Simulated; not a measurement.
This script for a scan of one input key of MgZrF₆, space group Fm-3m with the program's Python interface holds a mistake.

Script `run_edit.py`:
```python
"""Keys set on an Input object, for MgZrF6."""

import dft


def main() -> None:
    xtal = (
        dft.Lattice.from_parameters(5.639907, 5.639907, 5.639907, alpha=60.0, beta=60.0, gamma=60.0)
        .atom("Mg", [0.5, 0.5, 0.5])
        .atom("Zr", [0.0, 0.0, 0.0])
        .atom("F", [0.747623, 0.252377, 0.252377])
        .atom("F", [0.252377, 0.747623, 0.747623])
        .atom("F", [0.252377, 0.747623, 0.252377])
        .atom("F", [0.747623, 0.252377, 0.747623])
        .atom("F", [0.252377, 0.252377, 0.747623])
        .atom("F", [0.747623, 0.747623, 0.252377])
    )

    job = (
        xtal.calculation()
        .functional(dft.Functional.LDA)
        .kpoints(4, 4, 4)
        .basis(19 * dft.Ha)
        .occupations("fixed")
        .band_table()
    )
    typed = job.input()
    row = []
    for value in [0.1, 0.3, 0.6]:
        edited = typed.set(dft.key.scf.mixing.beta, value)
        rep = dft.Session.from_dict(edited).plan().execute().report
        rows.append((value, rep["free_energy_ev"], rep["n_iterations"], len(rep["eigenvalues_ev"][0]) if "eigenvalues_ev" in rep else 0))
    print("          beta            F eV      iterations    bands listed")
    for row in rows:
        print(f"{str(row[0]):>14s}  {row[1]:14.5f}  {row[2]:14d}  {row[3]:14d}")


if __name__ == "__main__":
    main()
```

Output of `python run_edit.py`:
```text
Traceback (most recent call last):
  File "run_edit.py", line 39, in <module>
    main()
    ~~~~^^
  File "run_edit.py", line 32, in main
    rows.append((value, rep["free_energy_ev"], rep["n_iterations"], len(rep["eigenvalues_ev"][0]) if "eigenvalues_ev" in rep else 0))
    ^^^^
NameError: name 'rows' is not defined. Did you mean: 'row'?
```

Why does it end like this?

The fault: a variable's name is misspelt. The correction:

```diff
--- before
+++ after
@@ -27,3 +27,3 @@
     typed = job.input()
-    row = []
+    rows = []
     for value in [0.1, 0.3, 0.6]:
```

With that change:

```console
$ python run_edit.py
          beta            F eV      iterations    bands listed
           0.1    -10754.37884               7              39
           0.3    -10754.37884               7              39
           0.6    -10754.37884               7              39
```

Absolute energies stand on the zero of these potentials, so only differences at equal settings mean something. A total without «per atom» is that of the cell as typed. Spin is left out of this run. This cell is a computed structure, which may not be the phase found in nature. Finished in 8.8 s on 1 thread of Arm Neoverse V1 (shared host), peak memory 0.44 GiB.
